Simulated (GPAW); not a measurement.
The system is CaTl.

```
Tl Ca
1.0
     3.84700    0.00000    0.00000
     0.00000    3.84700    0.00000
     0.00000    0.00000    3.84700
Tl Ca
1 1
Direct
  0.50000 0.50000 0.50000
  0.00000 0.00000 0.00000
```

```yaml
Program: GPAW 26.7.0
Task: single point
Functional: PBE
Potentials_or_basis: GPAW PAW data sets (gpaw-data 1.2.1)
Cutoff: 600 eV
Basis: pw
k_mesh: 7 × 7 × 7
Occupations: fermi-dirac, width 0.05 eV
Spin: no spin polarisation
```

On this cell: pressure 1.1 GPa; largest force zero by symmetry; band gap on the k mesh none (metal or under the smearing width).

The same run follows on a disturbed copy (atoms moved at random, drawn with an rms of 0.05 Å):

```xyz
2
Lattice="3.8470 0.0000 0.0000 0.0000 3.8470 0.0000 0.0000 0.0000 3.8470" Properties=species:S:1:pos:R:3 pbc="T T T"
Tl    1.8948    1.9118    1.9567
Ca   -0.0474   -0.0137    0.0569
```

**Question.** What changes?

**Answer.** The energy (extrapolated to zero smearing) moves by +0.5 meV/atom; pressure 1.1 GPa; largest force 0.068 eV/Å; band gap on the k mesh none (metal or under the smearing width).

Forces in eV/Å, atoms in the order of the input:
```
Tl  -0.042 -0.005  0.053
Ca   0.042  0.005 -0.053
```

Timing: of two timed runs behind this (PBE single point; inputs of 2 atoms), the shorter took 9.1 s of wall time and the longer 56 s, on one thread of Intel Xeon 6975P-C (Granite Rapids). The hosts were shared with other jobs, which can slow a run.
